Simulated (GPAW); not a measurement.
Mg5Ge:

```
CELL_PARAMETERS angstrom
0.00000 4.09676 4.09676
4.09676 0.00000 4.09676
4.09676 4.09676 0.00000
ATOMIC_POSITIONS crystal
Ge 0.00000 0.00000 0.00000
Mg 0.62516 0.12451 0.62516
Mg 0.62516 0.62516 0.12451
Mg 0.62516 0.62516 0.62516
Mg 0.12451 0.62516 0.62516
Mg 0.25000 0.25000 0.25000
```

The cell comes from a database or a generator and needn't be the stable form of this composition.

* Program: GPAW 26.7.0
* Task: relaxation of cell and atoms
* Functional: PBEsol
* Dispersion: D3(BJ)+ATM
* Potentials or basis: PAW data sets generated in the run's folder for this functional
* Cutoff: 800 eV
* Basis: pw
* k mesh: 4 × 4 × 4
* Occupations: fermi-dirac, width 0.05 eV
* Spin: no spin polarisation

At the start: pressure -1.7 GPa; volume 22.92 Å³/atom.

Task: Where does the relaxation end?

Result: Over 5 steps the energy falls by 2.1 meV/atom and the volume is 22.54 Å³/atom (-1.7 %); space group F-43m (No. 216, to 0.05 Å).

Step by step:
```
step  energy change (eV)  largest force (eV/Å)  pressure (GPa)  volume (Å³)
   1              0.0000                0.0045           -1.74       137.52
   2             -0.0025                0.0064           -1.59       137.27
   3             -0.0122                0.0293            0.34       134.70
   4             -0.0128                0.0218            0.05       135.13
   5             -0.0129                0.0159           -0.01       135.22
```

Final structure:
```xyz
6
Lattice="0.0000 4.0738 4.0738 4.0738 0.0000 4.0738 4.0738 4.0738 0.0000" Properties=species:S:1:pos:R:3 pbc="T T T"
Ge    0.0000    0.0000    0.0000
Mg    3.0549    5.0926    3.0549
Mg    3.0549    3.0549    5.0926
Mg    5.0926    5.0926    5.0926
Mg    5.0926    3.0549    3.0549
Mg    2.0369    2.0369    2.0369
```

Caveat: the real-space grid changes only in steps as the cell moves; pairwise dispersion overbinds metals, which lowers pressure and volume.

Time and hardware: the GPAW run behind this (6 atoms in its input) took 2.3 min on one thread of Intel Xeon Platinum 8375C (Ice Lake). The host was shared, so the time is rough.
